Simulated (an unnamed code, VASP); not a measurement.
## SnS2, level by level in two programs

```
Sn S
1.0
     3.67585    0.00000    0.00000
    -1.83792    3.18338    0.00000
     0.00000    0.00000   12.33895
Sn S
2 4
Cartesian
  1.8379 1.0611 1.5425
  0.0000 2.1223 7.7120
  0.0000 0.0000 6.2508
  0.0000 0.0000 0.0813
  0.0000 2.1223 3.0034
  1.8379 1.0611 9.1728
```

Measurements of this composition are mostly on another form, of space group No. 164.

Single points on this cell with VASP 6.6.1 and the unnamed code. Each row is one pair of runs. Alike in all rows: spin: off; k mesh: 8 × 8 × 3; VASP's potentials, cutoff: VASP PAW PBE potentials, release 64 (Sn_d, S), 520 eV; the unnamed code's potentials, cutoff: unnamed-code PAW, 420 eV.

| level | smearing | gap on the k mesh at the Fermi level (eV), VASP | gap on the k mesh at the Fermi level (eV), the unnamed code | least direct gap on the mesh (eV), VASP | least direct gap on the mesh (eV), the unnamed code | pressure (GPa), VASP | pressure (GPa), the unnamed code |
| --- | --- | --- | --- | --- | --- | --- | --- |
| PBE | fermi-dirac, width 0.05 eV | 1.42 | 1.41 | 1.63 | 1.64 | 2.1 | 2.2 |
| PBE | gaussian, width 0.05 eV | ? | 1.41 | ? | 1.64 | ? | 2.2 |
| PBEsol | fermi-dirac, width 0.05 eV | 1.33 | 1.32 | 1.55 | 1.55 | -0.6 | -0.6 |

Question: Fill in what VASP gave in row 2.

Answer: gap on the k mesh at the Fermi level (eV): 1.42; least direct gap on the mesh (eV): 1.63; pressure (GPa): 2.1.

Caveats: spin-orbit coupling is left out, which moves the levels of the heavy elements (some rows); this functional lacks dispersion, which binds the layers, so the pressure and a relaxed spacing across them are unreliable (some rows); an odd mesh through Γ misses points on the zone boundary, where band edges often lie (VASP); the PAW data sets were made with another functional, which shifts forces and pressure a little (VASP); odd divisions of the mesh miss points on the zone boundary, where band edges often lie, so the gap on the mesh can be too wide (unnamed code); the PAW data sets come from PBE, with cores solved anew for the run's functional, which leaves a small shift of forces and pressure (unnamed code).

Wall times: PBE single point in the unnamed code (2 runs), 3.2 to 3.7 s each on 2 threads; PBEsol single point in the unnamed code, 10 s on one thread. They ran on various AMD EPYC, Arm Neoverse and Intel Xeon processors. Each time covers all that its run computed. The hosts were shared with other jobs. The unnamed code was a development build.
